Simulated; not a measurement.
Wanted: the native input for a run.

* Task: relaxation of cell and atoms
* Functional: revPBE
* Dispersion: D4
* Potentials or basis: built-in PAW
* Cutoff: 420 eV (not typed: the program's choice for these potentials)
* k mesh: 7 × 7 × 5
* Occupations: fermi-dirac, width 0.05 eV
* Spin: no spin polarisation

Crystal: CdS.

```
Cd S
1.0
     4.26117    0.00000    0.00000
    -2.13058    3.69028    0.00000
     0.00000    0.00000    5.80417
Cd S
1 1
Direct
  0.00000 0.00000 0.44269
  0.66667 0.33333 0.43431
```

Measurements of this composition are mostly on another form, of space group No. 186.

One way to write it, as run:

input.yaml

```yaml
crystal:
  lattice:
    - [4.2611695877, 0.0, 0.0]
    - [-2.1305847939, 3.6902811128, 0.0]
    - [0.0, 0.0, 5.80417294]
  atoms:
    - { symbol: Cd, position: [0.0, 0.0, 0.44269192] }
    - { symbol: S, position: [0.6666666667, 0.3333333333, 0.43430808] }
hamiltonian:
  xc: revpbe
  pseudopotentials: { kind: paw }
  dispersion: d4
kpoints:
  mp_grid: { grid: [7, 7, 5] }
scf:
  occupations: { method: fermi_dirac, width: 0.05 }
output:
  forces: true
  stress: true
  eigenvalues: true
relax:
  f_tol: 0.01
  max_steps: 40
  cell: { stress_tol: 0.05 }
```

Potentials or basis: built-in PAW.

The run is started by

```sh
$ dft run input.yaml --threads 2 --pin off --max-ram 5632MiB --backend cpu --events-out ev --progress --plain --runs-dir out
```

Results of the run:

```
Relaxed volume                         : 20.42 Å³/atom
Relaxed cell                           : a = 3.710 Å, b = 3.710 Å, c = 3.425 Å, α = 90.00°, β = 90.00°, γ = 120.00°
Space group after relaxing (to 0.05 Å) : P-6m2 (No. 187)
Energy gained by relaxing              : 205.3 meV/atom
Ionic steps                            : 20
Pressure after relaxing                : 0.0 GPa
Band gap on the k mesh                 : none (metal or under the smearing width)
```

Caveat: the volume moved by over 15 %; the plane-wave basis is chosen anew once the cell has moved, so the energies of steps on either side of that aren't comparable; pairwise dispersion overbinds metals, which lowers pressure and volume; the PAW data sets come from PBE, with cores solved anew for the run's functional, which leaves a small shift of forces and pressure.

It took 27 s on 2 threads of Intel(R) Xeon(R) 6975P-C (Granite Rapids), on a shared host, peak memory 0.43 GiB.
